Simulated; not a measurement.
# Run, K2Pb2O3

input.yaml

```yaml
crystal:
  lattice:
    - [-4.256993, 4.256993, 4.256993]
    - [4.256993, -4.256993, 4.256993]
    - [4.256993, 4.256993, -4.256993]
  atoms:
    - { symbol: K, position: [0.0464, 0.0464, 0.0464] }
    - { symbol: K, position: [0.5, 0.0, 0.4536] }
    - { symbol: K, position: [0.4536, 0.5, 0.0] }
    - { symbol: K, position: [0.0, 0.4536, 0.5] }
    - { symbol: O, position: [0.25, 0.5387, 0.2887] }
    - { symbol: O, position: [0.75, 0.9613, 0.2113] }
    - { symbol: O, position: [0.2887, 0.25, 0.5387] }
    - { symbol: O, position: [0.2113, 0.75, 0.9613] }
    - { symbol: O, position: [0.5387, 0.2887, 0.25] }
    - { symbol: O, position: [0.9613, 0.2113, 0.75] }
    - { symbol: Pb, position: [0.5124, 0.5124, 0.5124] }
    - { symbol: Pb, position: [0.5, 0.0, 0.9876] }
    - { symbol: Pb, position: [0.9876, 0.5, 0.0] }
    - { symbol: Pb, position: [0.0, 0.9876, 0.5] }
  symmetry: { tolerance: 0.0003 }
kpoints:
  mp_grid: { grid: [6, 6, 6], shift: [0, 0, 0] }
  band_path:
    path:
      - [0.0, 0.0, 0.0]
      - [0.5, -0.5, 0.5]
      - [0.0, 0.0, 0.5]
      - [0.0, 0.0, 0.0]
      - [0.25, 0.25, 0.25]
      - [0.5, -0.5, 0.5]
      - [0.25, 0.25, 0.25]
      - [0.0, 0.0, 0.5]
    npoints: 8
magnetization:
  spin_polarized: false
scf:
  occupations: { method: fermi_dirac }
  lower_state_search: "off"
  max_iter: 200
hamiltonian:
  pseudopotentials: { kind: paw }
  xc: r2scan
total_charge: 1
basis:
  ecutwfc: 500
  fft_grid_basis: typed
output:
  forces: true
  stress: true
  eigenvalues: true
  bader: true
  populations: true
  elf: true
  write_potential: true
  volumetric_format: npy
  dos:
    e_range: [-12, 8]
    de: 0.05
    projected: { site_lists: { K: [K], O: [O], Pb: [Pb] } }
checkpoint:
  read: saved_state
```

The saved state is an earlier solution for the same cell, perhaps on another mesh. 

Parts of the output:

```
Pseudopotentials: kind: paw
Pseudopotential: K, paw, valence charge 9, recommended cutoff 500 eV (meta_gga), K.paw
Pseudopotential: O, paw, valence charge 6, recommended cutoff 500 eV (meta_gga), O.paw
Pseudopotential: Pb, paw, valence charge 14, recommended cutoff 500 eV (meta_gga), Pb.paw
Functional definition: r2SCAN
  exchange = r2scan_x(k0 = k0, k1 = k1, a1 = a1)
  correlation = r2scan_c
Crystal: 14 atoms, lattice volume = 308.581 Å³
Basis set: ecut = 500 eV, 7803 PW (Γ), exchange–correlation on 216×216×216 points (64 copies of the dense FFT grid, shifted against one another)
Bands: 78, of which v1, the nominal top of the filled ones, is band 64 counted from 1 (63 counted from 0)
Symmetry: 12 space group operations
Space group: I213 (ITA 199), of the structure as read, at distance tolerance 2.0e-3 Å
k-points: 18 of 216 (time reversal used)
Initial density: read from a saved state, or passed on in memory by an earlier SCF of this step, an earlier step, the calling program or the single point that the run made first
Functional: x = r2scan, c = r2scan; τ floored in thin density (d = 2e-4 eV/Å³)
SCF iter   1: F=-57274.6142 eV  Δρ=1.81e-3  dr2=7.98e-4  dr2_τ=1.13e-3
SCF iter   2: F=-57274.6154 eV  Δρ=1.49e-4  dr2=8.70e-5  dr2_τ=6.96e-6
SCF iter   3: F=-57274.6153 eV  Δρ=9.95e-5  dr2=3.69e-5  dr2_τ=1.74e-6
SCF iter   4: F=-57274.6153 eV  Δρ=3.28e-5  dr2=2.88e-6  dr2_τ=2.39e-7
SCF iter   5: F=-57274.6153 eV  Δρ=1.58e-5  dr2=6.84e-7  dr2_τ=3.65e-8
SCF iter   6: F=-57274.6153 eV  Δρ=2.63e-6  dr2=2.21e-8  dr2_τ=1.37e-9
Free energy (F): -57274.6153 eV
Harris-Foulkes:  -57274.6153 eV  (|F-HF|=1.16e-8)
Internal energy: -57274.4896 eV  (E = F + TS)
E sigma→0 (E₀):  -57274.5525 eV
Entropy (-TS):   -0.1257 eV (-8.981 meV/atom)
Fermi energy:    5.2413 eV
--- Per-component energies (eV) ---
  E_band       = -805.4846
  E_kinetic    = 3210.8886
  E_local      = -9763.7076  (includes V_loc(G=0)·N_el)
  E_nonlocal   = 1742.3629
  E_hartree    = 3764.1425
  E_xc         = -1796.6688
  E_vxc        = -1944.5585  (∫ρ·V_xc dr)
  E_paw        = -45853.3818  (= ΣΔE_a)
  E_vpaw       = -1707.3939  (= ΣTr[D̂ρ^β])
  E_aug_tail   = 0.0060  (compensation charges beyond the density's cutoff)
  E_vtau       = 128.6307  (kinetic-family band-sum trace: ∫τ·v_τ [+ j·A + Jᵃ·Aᵃ] dr)
  E_ewald      = -8581.0170
  E_core_change = 2.8856  (= ΣΔE_core)
  E_smearing   = -0.1257  (= −TS)
  E_deformation_potential = 13.4083  (in the stress; not in F)
--- Stress (GPa, compression-positive) ---
       -0.0115       0.0000       0.0000
        0.0000      -0.0115       0.0000
        0.0000       0.0000      -0.0115
  P = ⅓ Tr σ = -0.0115 GPa (-0.115 kbar)
--- Bader charges: 14 sites ---
  site symbol  charge [e]  shift [e]
     0      K      0.8393     0.0000
     1      K      0.8393     0.0000
     2      K      0.8393     0.0000
     3      K      0.8393     0.0000
     4      O     -1.2207     0.0005
     5      O     -1.2207     0.0005
     6      O     -1.2207     0.0005
     7      O     -1.2207     0.0005
     8      O     -1.2207     0.0005
     9      O     -1.2207     0.0005
    10     Pb      1.2418     0.0008
    11     Pb      1.2418     0.0008
    12     Pb      1.2418     0.0008
    13     Pb      1.2418     0.0008
```

Origin: a database entry at a rescaled volume. Caveats: many states at the Fermi level without spin polarisation, so a magnetic state may lie lower; charged cell with a uniform background.

Time and hardware: the run behind this (14 atoms in its input) took 3.3 min of wall time on one thread (processor not recorded). The program was a development build.
